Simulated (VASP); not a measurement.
Crystal: PIr2.

```xyz
3
Lattice="0.0000 2.7675 2.7675 2.7675 0.0000 2.7675 2.7675 2.7675 0.0000" Properties=species:S:1:pos:R:3 pbc="T T T"
Ir    4.1513    4.1513    4.1513
Ir    1.3838    1.3838    1.3838
P     0.0000    0.0000    0.0000
```

```yaml
Program: VASP 6.6.1
Task: single point
Functional: PBE
Potentials_or_basis: VASP PAW PBE potentials, release 64 (Ir, P)
Cutoff: 520 eV
k_mesh: 8 × 8 × 8
Occupations: fermi-dirac, width 0.05 eV
Spin: no spin polarisation
```

On this cell: pressure 9.0 GPa; largest force zero by symmetry; band gap on the k mesh none (metal or under the smearing width).

The same run follows on a disturbed copy (atoms moved at random, drawn with an rms of 0.05 Å):

```xyz
3
Lattice="0.0000 2.7675 2.7675 2.7675 0.0000 2.7675 2.7675 2.7675 0.0000" Properties=species:S:1:pos:R:3 pbc="T T T"
Ir    4.1731    4.1762    4.1443
Ir    1.4149    1.3751    1.3553
P     0.0099    0.0550   -0.0053
```

What does the disturbed cell give?

The energy (extrapolated to zero smearing) moves by +8.8 meV/atom; pressure 9.4 GPa; largest force 0.814 eV/Å; band gap on the k mesh none (metal or under the smearing width).

Forces in eV/Å, atoms in the order of the input:
```
Ir   0.035 -0.154 -0.199
Ir  -0.201  0.718  0.327
P    0.166 -0.565 -0.128
```

Stress tensor (GPa, compression positive):
```
9.28 0.11 0.40
0.11 9.46 0.00
0.40 0.00 9.38
```

Of two timed runs behind this (PBE single point; inputs of 3 atoms), the shorter took 18 s of wall time and the longer 2.6 min, on one MPI rank of Intel Xeon Platinum 8559C (Emerald Rapids). Launch command: `mpirun -np 1 vasp_std > vasp.out`. The hosts were shared with other jobs.
